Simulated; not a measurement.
Input file:

```yaml
crystal:
  lattice:
    - [3.8601906154, 0.0, 0.0]
    - [-1.9300953077, 3.3430231364, 0.0]
    - [0.0, 0.0, 26.8795810981]
  atoms:
    - { symbol: P, position: [0.3333333333, 0.6666666667, 0.3162251662] }
    - { symbol: In, position: [0.6666666667, 0.3333333333, 0.3748539154] }
    - { symbol: P, position: [0.0, 0.0, 0.4334826646] }
    - { symbol: In, position: [0.3333333333, 0.6666666667, 0.4919135425] }
    - { symbol: P, position: [0.6666666667, 0.3333333333, 0.5509594546] }
    - { symbol: In, position: [0.0, 0.0, 0.6052377902] }
    - { symbol: Li, position: [0.5, 1.0, 0.6759234156] }
basis:
  ecutwfc: 420
kpoints:
  mp_grid: { grid: [9, 9, 1] }
hamiltonian:
  xc: pbesol
scf:
  occupations: { method: gaussian, width: 0.1 }
output:
  forces: true
  eigenvalues: true
  write_density: true
  write_potential: true
  elf: true
  volumetric_format: npy
relax:
  adjacent_minimum: "off"
  f_tol: 0.03
  max_steps: 70
  constraints: [{ sites: [0, 1, 2] }]
efield:
  axis: 3
  dipole_correction: true
  ramp_width: 0.04
```

Run as
```bash
dft run input.yaml --threads 2 --pin off --max-ram 5120MiB --backend cpu --events-out ev --progress --plain --runs-dir out
```

The calculation used an electronic-structure code, DFT PBEsol, scalar-relativistic, plane waves, PAW.

Abridged output:

```
Pseudopotentials: kind: paw
Pseudopotential: P, paw, valence charge 5, recommended cutoff 420 eV (normal)
Pseudopotential: In, paw, valence charge 13, recommended cutoff 420 eV (normal)
Pseudopotential: Li, paw, valence charge 3, recommended cutoff 420 eV (normal)
Functional definition: PBEsol
Crystal: 7 atoms, lattice volume = 346.873 Å³
Basis set: ecut = 420 eV, 6833 PW (Γ), exchange–correlation on 54×54×360 points (8 copies of the dense FFT grid, shifted against one another)
Bands: 36, of which v1, the nominal top of the filled ones, is band 29 counted from 1 (28 counted from 0)
Symmetry: 2 space group operations
Space group: Cm (ITA 8), of the structure as read, at distance tolerance 7.0e-5 Å
k-points: 25 of 81 (time reversal used)
Initial density: superposition of atomic densities (neutral atoms: chi_scale 0, normalization atom), corrected by the library's trained network
Initial wavefunctions: pseudopotential atomic-orbital guess
Functional: x = pbesol(κ = 0.804, μ = 0.12345679), c = pbesol(β = 0.046)
SCF iter   1: F=—  HF=-18998.042130 eV  |F-HF|=—  |Δ(HF+E_count)|=         —  Δρ=7.48e-3  dr2=4.66e0  ethr=1.77e-3  p=0.298 e·Å  D=1.55e-1 V/Å  ΔV_dip=-4.17 eV  dr2_dipole=3.07e0  V_vac-E_F(+/−)=2.13/6.31 eV  ⟨swp⟩=11.9  Hψ=5436  notcnv=0
efield: sawtooth ramp at fractional position 0.9761 (placed from the atoms, in the widest stretch of the axis that holds none; the zero of the levels goes with the place), width 0.0400; the density the first Hamiltonian is built on has a dipole p = 0.298 e·Å; the dipole correction subtracts the counter field D = 1.55e-1 V/Å, which shifts the + side's vacuum level by -4.17 eV against the − side's; the planar-averaged density in the ramp window peaks in size at 3.0e-6 e/Å³
SCF iter   2: F=—  HF=-18997.937844 eV  |F-HF|=—  |Δ(HF+E_count)|=   1.04e-1  Δρ=4.61e-3  dr2=1.31e0  ethr=1.77e-3  p=0.213 e·Å  D=1.11e-1 V/Å  ΔV_dip=-2.99 eV  dr2_dipole=8.40e-1  V_vac-E_F(+/−)=2.96/5.95 eV  ⟨swp⟩=2.5  Hψ=1280  notcnv=0  defer=49
SCF iter   3: F=—  HF=-18997.879973 eV  |F-HF|=—  |Δ(HF+E_count)|=   5.79e-2  Δρ=8.97e-4  dr2=1.25e-2  ethr=1.77e-3  p=0.239 e·Å  D=1.25e-1 V/Å  ΔV_dip=-3.35 eV  dr2_dipole=7.82e-4  V_vac-E_F(+/−)=2.65/6.00 eV  ⟨swp⟩=2.0  Hψ=946  notcnv=0  defer=49
SCF iter   4: F=—  HF=-18997.879390 eV  |F-HF|=—  |Δ(HF+E_count)|=   5.82e-4  Δρ=2.19e-4  dr2=5.42e-4  ethr=2.19e-5  p=0.247 e·Å  D=1.29e-1 V/Å  ΔV_dip=-3.47 eV  dr2_dipole=4.40e-5  V_vac-E_F(+/−)=2.55/6.02 eV  ⟨swp⟩=2.0  Hψ=1216  notcnv=0  defer=50
SCF iter   5: F=—  HF=-18997.879358 eV  |F-HF|=—  |Δ(HF+E_count)|=   3.21e-5  Δρ=7.36e-5  dr2=6.76e-5  ethr=9.51e-7  p=0.249 e·Å  D=1.30e-1 V/Å  ΔV_dip=-3.49 eV  dr2_dipole=4.01e-7  V_vac-E_F(+/−)=2.52/6.01 eV  ⟨swp⟩=2.0  Hψ=1176  notcnv=0  defer=50
SCF iter   6: F=-18997.879355 eV  HF=-18997.879362 eV  |F-HF|=7.49e-6  |Δ(HF+E_count)|=   3.95e-6  Δρ=2.43e-5  dr2=9.46e-6  ethr=3.95e-8  p=0.250 e·Å  D=1.30e-1 V/Å  ΔV_dip=-3.50 eV  dr2_dipole=9.04e-7  V_vac-E_F(+/−)=2.51/6.01 eV  ⟨swp⟩=22.6  Hψ=10811  notcnv=0
SCF 1 converged in 6 iterations: F = -18997.879355 eV  dr2 = 9.46e-6
relax step   1: F+E_penalty+E_count = -18997.87935480 eV  Δ(F+E_penalty+E_count) = +0.000e0 eV  max|allowed force component| = 5.151e-1 eV/Å  Δτ_max = 0.0000 Å  (6 SCF iters, dr2 threshold 2.25e-5 eV, accepted)
Initial density: handed on by an earlier stage of this run
Initial wavefunctions: those handed on with the density
SCF iter   1: F=—  HF=-18997.940428 eV  |F-HF|=—  |Δ(HF+E_count)|=         —  Δρ=2.22e-3  dr2=1.11e-1  ethr=6.97e-5  p=0.250 e·Å  D=1.30e-1 V/Å  ΔV_dip=-3.50 eV  dr2_dipole=4.99e-2  V_vac-E_F(+/−)=2.53/6.03 eV  ⟨swp⟩=2.0  Hψ=3530  notcnv=0  defer=56
efield: sawtooth ramp at fractional position 0.9761 (handed on by an earlier solve), width 0.0400; the density the first Hamiltonian is built on has a dipole p = 0.250 e·Å; the dipole correction subtracts the counter field D = 1.30e-1 V/Å, which shifts the + side's vacuum level by -3.50 eV against the − side's; the planar-averaged density in the ramp window peaks in size at 9.6e-7 e/Å³
SCF iter   2: F=—  HF=-18997.938075 eV  |F-HF|=—  |Δ(HF+E_count)|=   2.35e-3  Δρ=1.51e-3  dr2=2.62e-2  ethr=1.28e-5  p=0.241 e·Å  D=1.26e-1 V/Å  ΔV_dip=-3.38 eV  dr2_dipole=5.25e-3  V_vac-E_F(+/−)=2.64/6.02 eV  ⟨swp⟩=2.8  Hψ=1954  notcnv=0  defer=56
SCF iter   3: F=—  HF=-18997.932719 eV  |F-HF|=—  |Δ(HF+E_count)|=   5.36e-3  Δρ=4.01e-4  dr2=2.35e-3  ethr=3.03e-6  p=0.245 e·Å  D=1.28e-1 V/Å  ΔV_dip=-3.43 eV  dr2_dipole=3.25e-4  V_vac-E_F(+/−)=2.59/6.02 eV  ⟨swp⟩=2.9  Hψ=1753  notcnv=0  defer=55
SCF iter   4: F=—  HF=-18997.932362 eV  |F-HF|=—  |Δ(HF+E_count)|=   3.57e-4  Δρ=6.82e-5  dr2=4.90e-5  ethr=2.72e-7  p=0.246 e·Å  D=1.29e-1 V/Å  ΔV_dip=-3.45 eV  dr2_dipole=2.35e-6  V_vac-E_F(+/−)=2.57/6.02 eV  ⟨swp⟩=3.0  Hψ=1682  notcnv=0  defer=55
SCF iter   5: F=-18997.932363 eV  HF=-18997.932370 eV  |F-HF|=7.31e-6  |Δ(HF+E_count)|=   7.63e-6  Δρ=3.29e-5  dr2=1.15e-5  ethr=1.92e-9  p=0.247 e·Å  D=1.29e-1 V/Å  ΔV_dip=-3.47 eV  dr2_dipole=4.20e-7  V_vac-E_F(+/−)=2.55/6.02 eV  ⟨swp⟩=21.8  Hψ=10684  notcnv=0
SCF 2 converged in 5 iterations: F = -18997.932363 eV  dr2 = 1.15e-5
relax step   2: F+E_penalty+E_count = -18997.93236274 eV  Δ(F+E_penalty+E_count) = -5.301e-2 eV  max|allowed force component| = 1.375e-1 eV/Å  Δτ_max = 0.1925 Å  (5 SCF iters, dr2 threshold 1.66e-5 eV, accepted)
SCF iter   1: F=—  HF=-18997.972973 eV  |F-HF|=—  |Δ(HF+E_count)|=         —  Δρ=1.30e-3  dr2=8.76e-3  ethr=1.64e-3  p=0.247 e·Å  D=1.29e-1 V/Å  ΔV_dip=-3.47 eV  dr2_dipole=2.14e-3  V_vac-E_F(+/−)=2.56/6.03 eV  ⟨swp⟩=4.1  Hψ=2171  notcnv=0  defer=53
efield: sawtooth ramp at fractional position 0.9761 (handed on by an earlier solve), width 0.0400; the density the first Hamiltonian is built on has a dipole p = 0.247 e·Å; the dipole correction subtracts the counter field D = 1.29e-1 V/Å, which shifts the + side's vacuum level by -3.47 eV against the − side's; the planar-averaged density in the ramp window peaks in size at 1.1e-6 e/Å³
SCF iter   2: F=—  HF=-18997.976142 eV  |F-HF|=—  |Δ(HF+E_count)|=   3.17e-3  Δρ=7.20e-4  dr2=1.57e-2  ethr=1.54e-5  p=0.256 e·Å  D=1.34e-1 V/Å  ΔV_dip=-3.59 eV  dr2_dipole=8.19e-3  V_vac-E_F(+/−)=2.44/6.04 eV  ⟨swp⟩=2.9  Hψ=1937  notcnv=0  defer=56
SCF iter   3: F=—  HF=-18997.974128 eV  |F-HF|=—  |Δ(HF+E_count)|=   2.01e-3  Δρ=1.65e-4  dr2=3.66e-3  ethr=1.54e-5  p=0.249 e·Å  D=1.30e-1 V/Å  ΔV_dip=-3.49 eV  dr2_dipole=2.52e-3  V_vac-E_F(+/−)=2.54/6.03 eV  ⟨swp⟩=2.0  Hψ=1083  notcnv=0  defer=56
SCF iter   4: F=—  HF=-18997.974086 eV  |F-HF|=—  |Δ(HF+E_count)|=   4.14e-5  Δρ=1.96e-4  dr2=5.54e-4  ethr=6.41e-6  p=0.247 e·Å  D=1.29e-1 V/Å  ΔV_dip=-3.46 eV  dr2_dipole=1.28e-4  V_vac-E_F(+/−)=2.56/6.03 eV  ⟨swp⟩=1.6  Hψ=895  notcnv=0  defer=56
SCF iter   5: F=—  HF=-18997.973992 eV  |F-HF|=—  |Δ(HF+E_count)|=   9.49e-5  Δρ=2.91e-5  dr2=2.57e-5  ethr=9.71e-7  p=0.245 e·Å  D=1.28e-1 V/Å  ΔV_dip=-3.44 eV  dr2_dipole=1.11e-5  V_vac-E_F(+/−)=2.59/6.03 eV  ⟨swp⟩=2.9  Hψ=1694  notcnv=0  defer=56
   ...
SCF iter   1: F=—  HF=-18998.133716 eV  |F-HF|=—  |Δ(HF+E_count)|=         —  Δρ=2.41e-3  dr2=4.99e-2  ethr=5.53e-4  p=0.238 e·Å  D=1.24e-1 V/Å  ΔV_dip=-3.34 eV  dr2_dipole=1.83e-2  V_vac-E_F(+/−)=2.69/6.03 eV  ⟨swp⟩=5.5  Hψ=2896  notcnv=0  defer=56
efield: sawtooth ramp at fractional position 0.9761 (handed on by an earlier solve), width 0.0400; the density the first Hamiltonian is built on has a dipole p = 0.238 e·Å; the dipole correction subtracts the counter field D = 1.24e-1 V/Å, which shifts the + side's vacuum level by -3.34 eV against the − side's; the planar-averaged density in the ramp window peaks in size at 5.7e-7 e/Å³
SCF iter   2: F=—  HF=-18998.133004 eV  |F-HF|=—  |Δ(HF+E_count)|=   7.13e-4  Δρ=9.60e-4  dr2=1.03e-2  ethr=8.76e-5  p=0.250 e·Å  D=1.30e-1 V/Å  ΔV_dip=-3.50 eV  dr2_dipole=3.67e-3  V_vac-E_F(+/−)=2.54/6.05 eV  ⟨swp⟩=2.1  Hψ=1753  notcnv=0  defer=53
SCF iter   3: F=—  HF=-18998.130902 eV  |F-HF|=—  |Δ(HF+E_count)|=   2.10e-3  Δρ=3.26e-4  dr2=1.21e-3  ethr=1.81e-5  p=0.240 e·Å  D=1.25e-1 V/Å  ΔV_dip=-3.36 eV  dr2_dipole=5.12e-4  V_vac-E_F(+/−)=2.68/6.04 eV  ⟨swp⟩=2.0  Hψ=1553  notcnv=0  defer=53
SCF iter   4: F=—  HF=-18998.130769 eV  |F-HF|=—  |Δ(HF+E_count)|=   1.34e-4  Δρ=1.13e-4  dr2=1.25e-4  ethr=2.12e-6  p=0.238 e·Å  D=1.24e-1 V/Å  ΔV_dip=-3.33 eV  dr2_dipole=5.71e-5  V_vac-E_F(+/−)=2.71/6.04 eV  ⟨swp⟩=2.0  Hψ=1545  notcnv=0  defer=53
SCF iter   5: F=—  HF=-18998.130778 eV  |F-HF|=—  |Δ(HF+E_count)|=   9.04e-6  Δρ=3.35e-5  dr2=9.29e-6  ethr=2.19e-7  p=0.235 e·Å  D=1.23e-1 V/Å  ΔV_dip=-3.29 eV  dr2_dipole=3.37e-7  V_vac-E_F(+/−)=2.74/6.04 eV  ⟨swp⟩=2.0  Hψ=1565  notcnv=0  defer=53
SCF iter   6: F=—  HF=-18998.130777 eV  |F-HF|=—  |Δ(HF+E_count)|=   7.81e-7  Δρ=1.02e-5  dr2=3.07e-6  ethr=2.79e-9  p=0.235 e·Å  D=1.22e-1 V/Å  ΔV_dip=-3.29 eV  dr2_dipole=1.35e-6  V_vac-E_F(+/−)=2.75/6.04 eV  ⟨swp⟩=21.6  Hψ=10291  notcnv=0
SCF iter   7: F=-18998.130777 eV  HF=-18998.130777 eV  |F-HF|=2.26e-7  |Δ(HF+E_count)|=   1.28e-8  Δρ=4.13e-6  dr2=2.53e-7  ethr=2.79e-9  p=0.235 e·Å  D=1.22e-1 V/Å  ΔV_dip=-3.29 eV  dr2_dipole=7.26e-8  V_vac-E_F(+/−)=2.75/6.04 eV  ⟨swp⟩=13.0  Hψ=7570  notcnv=0
SCF iter   8: F=-18998.130777 eV  HF=-18998.130777 eV  |F-HF|=1.02e-8  |Δ(HF+E_count)|=   2.85e-8  Δρ=1.28e-6  dr2=1.45e-8  ethr=4.44e-10  p=0.235 e·Å  D=1.22e-1 V/Å  ΔV_dip=-3.29 eV  dr2_dipole=2.62e-9  V_vac-E_F(+/−)=2.75/6.04 eV  ⟨swp⟩=10.4  Hψ=7265  notcnv=0
SCF 7 converged in 8 iterations: F = -18998.130777 eV  dr2 = 1.45e-8
relax step   7: F+E_penalty+E_count = -18998.13077698 eV  Δ(F+E_penalty+E_count) = -9.458e-3 eV  max|allowed force component| = 1.145e-1 eV/Å  Δτ_max = 0.1940 Å  (8 SCF iters, dr2 threshold 1.59e-6 eV, accepted)
SCF iter   1: F=—  HF=-18998.139616 eV  |F-HF|=—  |Δ(HF+E_count)|=         —  Δρ=1.88e-3  dr2=1.25e-2  ethr=2.64e-4  p=0.235 e·Å  D=1.22e-1 V/Å  ΔV_dip=-3.29 eV  dr2_dipole=7.45e-4  V_vac-E_F(+/−)=2.75/6.04 eV  ⟨swp⟩=5.0  Hψ=2858  notcnv=0  defer=58
efield: sawtooth ramp at fractional position 0.9761 (handed on by an earlier solve), width 0.0400; the density the first Hamiltonian is built on has a dipole p = 0.235 e·Å; the dipole correction subtracts the counter field D = 1.22e-1 V/Å, which shifts the + side's vacuum level by -3.29 eV against the − side's; the planar-averaged density in the ramp window peaks in size at 6.4e-7 e/Å³
SCF iter   2: F=—  HF=-18998.137837 eV  |F-HF|=—  |Δ(HF+E_count)|=   1.78e-3  Δρ=6.67e-4  dr2=6.45e-3  ethr=2.19e-5  p=0.237 e·Å  D=1.24e-1 V/Å  ΔV_dip=-3.33 eV  dr2_dipole=2.07e-3  V_vac-E_F(+/−)=2.72/6.05 eV  ⟨swp⟩=2.5  Hψ=1915  notcnv=0  defer=58
SCF iter   3: F=—  HF=-18998.136904 eV  |F-HF|=—  |Δ(HF+E_count)|=   9.33e-4  Δρ=1.95e-4  dr2=6.26e-4  ethr=1.13e-5  p=0.236 e·Å  D=1.23e-1 V/Å  ΔV_dip=-3.31 eV  dr2_dipole=2.51e-4  V_vac-E_F(+/−)=2.73/6.04 eV  ⟨swp⟩=2.6  Hψ=1467  notcnv=0  defer=58
SCF iter   4: F=—  HF=-18998.136895 eV  |F-HF|=—  |Δ(HF+E_count)|=   9.56e-6  Δρ=1.29e-4  dr2=1.51e-4  ethr=1.10e-6  p=0.236 e·Å  D=1.23e-1 V/Å  ΔV_dip=-3.30 eV  dr2_dipole=3.52e-5  V_vac-E_F(+/−)=2.74/6.04 eV  ⟨swp⟩=2.0  Hψ=1531  notcnv=0  defer=58
SCF iter   5: F=—  HF=-18998.136871 eV  |F-HF|=—  |Δ(HF+E_count)|=   2.40e-5  Δρ=5.04e-5  dr2=2.32e-5  ethr=2.65e-7  p=0.236 e·Å  D=1.23e-1 V/Å  ΔV_dip=-3.30 eV  dr2_dipole=4.87e-6  V_vac-E_F(+/−)=2.74/6.04 eV  ⟨swp⟩=2.0  Hψ=1401  notcnv=0  defer=58
SCF iter   6: F=-18998.136866 eV  HF=-18998.136867 eV  |F-HF|=5.58e-7  |Δ(HF+E_count)|=   3.92e-6  Δρ=1.22e-5  dr2=9.79e-7  ethr=4.66e-9  p=0.236 e·Å  D=1.23e-1 V/Å  ΔV_dip=-3.30 eV  dr2_dipole=2.65e-8  V_vac-E_F(+/−)=2.74/6.04 eV  ⟨swp⟩=19.8  Hψ=9605  notcnv=0
SCF iter   7: F=-18998.136866 eV  HF=-18998.136867 eV  |F-HF|=3.31e-8  |Δ(HF+E_count)|=   1.18e-7  Δρ=2.11e-6  dr2=5.05e-8  ethr=1.72e-9  p=0.236 e·Å  D=1.23e-1 V/Å  ΔV_dip=-3.30 eV  dr2_dipole=1.08e-8  V_vac-E_F(+/−)=2.74/6.04 eV  ⟨swp⟩=11.5  Hψ=7483  notcnv=0
SCF 8 converged in 7 iterations: F = -18998.136866 eV  dr2 = 5.05e-8
relax step   8: F+E_penalty+E_count = -18998.13686648 eV  Δ(F+E_penalty+E_count) = -6.089e-3 eV  max|allowed force component| = 1.070e-2 eV/Å  Δτ_max = 0.0866 Å  (7 SCF iters, dr2 threshold 2.65e-6 eV, accepted)
SCF iter   1: F=—  HF=-18998.136855 eV  |F-HF|=—  |Δ(HF+E_count)|=         —  Δρ=2.12e-6  dr2=5.28e-8  ethr=9.36e-11  p=0.236 e·Å  D=1.23e-1 V/Å  ΔV_dip=-3.30 eV  dr2_dipole=1.19e-8  V_vac-E_F(+/−)=2.74/6.04 eV  ⟨swp⟩=1.0  Hψ=2400  notcnv=0
efield: sawtooth ramp at fractional position 0.9761 (handed on by an earlier solve), width 0.0400; the density the first Hamiltonian is built on has a dipole p = 0.236 e·Å; the dipole correction subtracts the counter field D = 1.23e-1 V/Å, which shifts the + side's vacuum level by -3.30 eV against the − side's; the planar-averaged density in the ramp window peaks in size at 6.5e-7 e/Å³
SCF iter   2: F=-18998.136867 eV  HF=-18998.136867 eV  |F-HF|=7.84e-9  |Δ(HF+E_count)|=   1.16e-5  Δρ=1.67e-6  dr2=1.38e-8  ethr=9.26e-11  p=0.236 e·Å  D=1.23e-1 V/Å  ΔV_dip=-3.30 eV  dr2_dipole=5.89e-12  V_vac-E_F(+/−)=2.74/6.04 eV  ⟨swp⟩=11.8  Hψ=6917  notcnv=0
SCF 9 converged in 2 iterations: F = -18998.136867 eV  dr2 = 1.38e-8
relax step   9: F+E_penalty+E_count = -18998.13686652 eV  Δ(F+E_penalty+E_count) = -3.857e-8 eV  max|allowed force component| = 1.078e-2 eV/Å  Δτ_max = 0.0000 Å  (2 SCF iters, accepted)
SCF iter   1: F=—  HF=-18998.137797 eV  |F-HF|=—  |Δ(HF+E_count)|=         —  Δρ=8.31e-4  dr2=2.18e-3  ethr=5.76e-5  p=0.236 e·Å  D=1.23e-1 V/Å  ΔV_dip=-3.30 eV  dr2_dipole=2.21e-5  V_vac-E_F(+/−)=2.74/6.04 eV  ⟨swp⟩=3.9  Hψ=2572  notcnv=0  defer=58
efield: sawtooth ramp at fractional position 0.9761 (handed on by an earlier solve), width 0.0400; the density the first Hamiltonian is built on has a dipole p = 0.236 e·Å; the dipole correction subtracts the counter field D = 1.23e-1 V/Å, which shifts the + side's vacuum level by -3.30 eV against the − side's; the planar-averaged density in the ramp window peaks in size at 6.6e-7 e/Å³
SCF iter   2: F=—  HF=-18998.137460 eV  |F-HF|=—  |Δ(HF+E_count)|=   3.37e-4  Δρ=3.06e-4  dr2=7.08e-4  ethr=3.83e-6  p=0.236 e·Å  D=1.23e-1 V/Å  ΔV_dip=-3.31 eV  dr2_dipole=7.83e-5  V_vac-E_F(+/−)=2.73/6.04 eV  ⟨swp⟩=2.2  Hψ=1784  notcnv=0  defer=58
SCF iter   3: F=—  HF=-18998.137287 eV  |F-HF|=—  |Δ(HF+E_count)|=   1.73e-4  Δρ=1.10e-4  dr2=8.92e-5  ethr=1.24e-6  p=0.236 e·Å  D=1.23e-1 V/Å  ΔV_dip=-3.31 eV  dr2_dipole=1.26e-5  V_vac-E_F(+/−)=2.73/6.04 eV  ⟨swp⟩=2.3  Hψ=1546  notcnv=0  defer=58
SCF iter   4: F=—  HF=-18998.137300 eV  |F-HF|=—  |Δ(HF+E_count)|=   1.29e-5  Δρ=1.64e-5  dr2=3.66e-6  ethr=1.56e-7  p=0.236 e·Å  D=1.23e-1 V/Å  ΔV_dip=-3.30 eV  dr2_dipole=1.51e-6  V_vac-E_F(+/−)=2.74/6.04 eV  ⟨swp⟩=2.3  Hψ=1540  notcnv=0  defer=58
SCF iter   5: F=—  HF=-18998.137300 eV  |F-HF|=—  |Δ(HF+E_count)|=   1.10e-7  Δρ=8.54e-6  dr2=4.07e-7  ethr=6.43e-9  p=0.236 e·Å  D=1.23e-1 V/Å  ΔV_dip=-3.30 eV  dr2_dipole=6.98e-8  V_vac-E_F(+/−)=2.74/6.04 eV  ⟨swp⟩=2.0  Hψ=1554  notcnv=0  defer=58
SCF iter   6: F=-18998.137300 eV  HF=-18998.137300 eV  |F-HF|=7.45e-9  |Δ(HF+E_count)|=   2.41e-8  Δρ=1.51e-6  dr2=1.15e-8  ethr=1.75e-10  p=0.236 e·Å  D=1.23e-1 V/Å  ΔV_dip=-3.30 eV  dr2_dipole=5.61e-12  V_vac-E_F(+/−)=2.74/6.04 eV  ⟨swp⟩=18.9  Hψ=8256  notcnv=0
SCF 10 converged in 6 iterations: F = -18998.137300 eV  dr2 = 1.15e-8
relax step  10: F+E_penalty+E_count = -18998.13730025 eV  Δ(F+E_penalty+E_count) = -4.337e-4 eV  max|allowed force component| = 6.608e-3 eV/Å  Δτ_max = 0.0402 Å  (6 SCF iters, accepted)
SCF converged after 6 iterations
Free energy (F): -18998.137300 eV
Harris-Foulkes:  -18998.137300 eV  (|F-HF|=7.45e-9)
Internal energy: -18998.121505 eV  (E = F + TS)
E sigma→0 (E₀):  -18998.129402 eV
Entropy (-TS):   -0.015796 eV (-2.257 meV/atom)
Fermi energy:    0.936481 eV
Dipole field:    D = 0.122916 V/Å  (p = 0.235623 e·Å, saw-weighted, corrected)
Work function:   Φ+ = 2.7356 eV   Φ− = 6.0395 eV
Levels:          The Fermi level and band energies are counted from a zero that moves with the ramp; work functions are not
--- Per-component energies (eV) ---
  E_band       = -579.174918
  E_kinetic    = 956.802711
  E_local      = -44599.424741  (includes V_loc(G=0)·N_el)
  E_nonlocal   = 1174.402841
  E_hartree    = 21660.708307
  E_xc         = -831.282786
  E_vxc        = -491.953346  (∫ρ·V_xc dr)
  E_paw        = -13933.817033  (= ΣΔE_a)
  E_vpaw       = -942.561161  (= ΣTr[D̂ρ^β])
  E_aug_tail   = 0.000098  (compensation charges beyond the density's cutoff)
  E_efield     = 0.014481  (sawtooth field / dipole correction)
  E_vefield    = 2.141809  (∫n·V_field dr)
  E_ewald      = 16573.628621
  E_core_change = 0.845996  (= ΣΔE_core)
  E_smearing   = -0.015796  (= −TS)
--- Forces (eV/Å), atoms counted from 1 ---
  atom   1  P      0.00000000    -0.00005201     0.41283855
  atom   2  In     0.00000000    -0.00043737    -0.81620225
  atom   3  P      0.00000000     0.00052706     0.40491133
  atom   4  In     0.00000000    -0.00091809    -0.00214827
  atom   5  P      0.00000000     0.00489083     0.00490366
  atom   6  In     0.00000000    -0.00532754    -0.00660840
  atom   7  Li     0.00000000     0.00134607     0.00229422
--- Band table (eV; the first three rows and the last of 25) ---
  k-point 0: bands = ["-45.7388", "-13.4597", "-13.4597", "-13.4158", "-13.4157", "-13.4081", "-13.3704", "-13.3702", "-13.3664", "-13.3141", "-13.3140", "-13.0948", "-13.0948", "-13.0420", "-12.9834", "-12.9834", "-11.2384", "-10.4772", "-8.9865", "-5.5978", "-3.5603", "-1.2725", "0.3093", "0.5273", "0.5284", "0.7680", "0.7694", "1.7346", "1.7606", "1.7607", "3.1499", "3.2757", "3.9695", "4.6003", "4.6005", "4.7103"]
  k-point 1: bands = ["-45.7387", "-13.4895", "-13.4503", "-13.4309", "-13.4082", "-13.4041", "-13.3751", "-13.3678", "-13.3499", "-13.3241", "-13.3120", "-13.1162", "-13.0875", "-13.0331", "-12.9905", "-12.9798", "-11.0815", "-10.3160", "-8.8510", "-5.4594", "-3.4924", "-1.4904", "-0.4184", "-0.0659", "0.1626", "0.4886", "0.6293", "1.0386", "1.6880", "2.0097", "3.2945", "3.7124", "4.1525", "4.4437", "4.8708", "4.8898"]
  k-point 2: bands = ["-45.7385", "-13.5634", "-13.4671", "-13.4365", "-13.4095", "-13.3924", "-13.3718", "-13.3498", "-13.3428", "-13.3133", "-13.3045", "-13.1685", "-13.0740", "-13.0203", "-12.9940", "-12.9653", "-10.6285", "-9.8637", "-8.4812", "-5.0679", "-3.5444", "-2.5154", "-1.7995", "-0.4829", "-0.4604", "-0.1095", "0.2198", "0.6435", "1.4761", "1.8395", "2.5117", "3.2787", "4.4094", "4.7625", "5.0277", "5.2598"]
  k-point 24: bands = ["-45.7382", "-13.6413", "-13.5353", "-13.4300", "-13.4158", "-13.3846", "-13.3743", "-13.3362", "-13.3298", "-13.2970", "-13.2637", "-13.2038", "-13.1009", "-13.0061", "-12.9866", "-12.9366", "-9.5416", "-8.8812", "-7.8032", "-4.5160", "-4.4552", "-3.9193", "-2.6809", "-2.2539", "-1.4513", "-1.0858", "-0.3834", "0.1167", "0.7744", "1.8570", "2.6048", "3.1224", "3.9304", "4.4251", "5.2823", "5.7415"]
--- Relaxed structure (10 steps of the walk, 10 accepted, 0 SCFs on fresh bases) ---
  F+E_penalty+E_count = -18998.13730025 eV   max|allowed force component| = 6.608e-3 eV/Å
  atoms:
    - { symbol: P, position: [0.33333333, 0.66666666, 0.3162251662] }
    - { symbol: In, position: [0.66666666665, 0.33333333, 0.3748539154] }
    - { symbol: P, position: [0.0, 0.0, 0.43348266] }
    - { symbol: In, position: [0.33333841, 0.66667682, 0.48990238] }
    - { symbol: P, position: [0.66635008, 0.33270017, 0.55540351] }
    - { symbol: In, position: [-0.00014356, -0.00028712, 0.60540629] }
    - { symbol: Li, position: [0.66634466, 1.33268933, 0.66635622] }
```

The relaxation met its thresholds.

Time: 100 s on 2 threads of Intel(R) Xeon(R) 6975P-C (Granite Rapids), with other jobs on the host, peak memory 0.71 GiB.